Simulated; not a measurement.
## Calculated gradients and hyperfine constants around a point defect for CaF2 with vanadium replacing Ca

Defect: vanadium replacing Ca, cell charge +1, 24 atoms; a supercell of CaF2 (fluorite type, Fm-3m) built from a refined structure from the COD, with the ions relaxed around the defect (PBE).

Space group Fm-3m (No. 225); a = 10.9240 Å.

```csv
site,Wyckoff,site symmetry,x,y,z
V,4a,m-3m,0.0000,0.0000,0.0000
Ca2,24d,m.mm,0.2500,0.2500,0.0000
Ca8,4b,m-3m,0.5000,0.5000,0.5000
F9,32f,.3m,0.1137,0.1137,0.1137
F12,32f,.3m,0.6283,0.3717,0.3717
```

One atom of each set is listed; the run and its k-mesh use a cell of 24 atoms with edges of 7.72, 7.72, 7.72 Å.

Method: Kohn–Sham DFT, PBE, plane waves and PAW, scalar-relativistic, collinear spin, 420 eV cutoff, Γ-centred 3×3×3 k-points, Fermi–Dirac smearing 0.01 eV, cell charge +1. Start moments as typed (μB): 2 on each V, none on the rest.

Conventions: |V_zz| ≥ |V_yy| ≥ |V_xx|, η = (V_xx − V_yy)/V_zz, C_Q = eQV_zz/h.

Moments used: Q(51V) = -52.00 mb; Q(43Ca) = -40.80 mb. A dash for C_Q marks nuclei without such a moment.

A_iso = (2μ₀/3) g_e μB g_N μN ρ_s(0)/(2S h), the Fermi-contact part, from the all-electron spin density at the nucleus; none is given for heavy atoms that carry spin.

Problem. What gradients do the nuclei at and around the defect feel?

Solution. The cell carries 2 unpaired electrons (S = 1).

| site | atoms alike | distance (Å) | V_zz (10²¹ V/m²) | η | C_Q (MHz) | m (μB) | A_iso (MHz) |
| --- | --- | --- | --- | --- | --- | --- | --- |
| V | 1 | 0.00 | 0.00 | – | 0 | 1.67 | -171.7 (51V) |
| F9 | 8 | 2.15 | 6.48 | 0.00 | – | 0.00 | -0.1 (19F) |
| Ca2 | 6 | 3.86 | -1.22 | 0.19 | 1.21 | 0.00 | -0.5 (43Ca) |
| F12 | 8 | 4.52 | 0.60 | 0.00 | – | 0.00 | -0.1 (19F) |
| Ca8 | 1 | 5.46 | 0.00 | – | 0 | 0.00 | 0.0 (43Ca) |

In the pure host every site is cubic and has no gradient, so all of these come from the defect and its images.

The impurity has 8 F at 2.15 Å.

The defect repeats with the cell of 24 atoms, so it feels its images. Ca2, F12 and Ca8 lie about as near to a second image as to the first, so V_zz and η there (zeros too) aren't those beside a lone defect. The relaxation keeps the site symmetry m-3m of the start, so the impurity can't leave its site; a start off the site could end lower. A uniform background compensates the cell's charge. Semilocal functionals spread defect spins too far and underestimate core polarisation. Measured constants also hold orbital terms, which on transition-metal ions can be as large as the contact part and opposite in sign.

The relaxation (4 steps) took 1.9 min of wall time (1.9 min of CPU time) and 0.89 GiB at its peak, on 1 thread of Arm Neoverse V2 (aarch64; 8 cores open to the job, memory cap 3.0 GiB, no GPU), a shared host with a load of 0.9 a core.
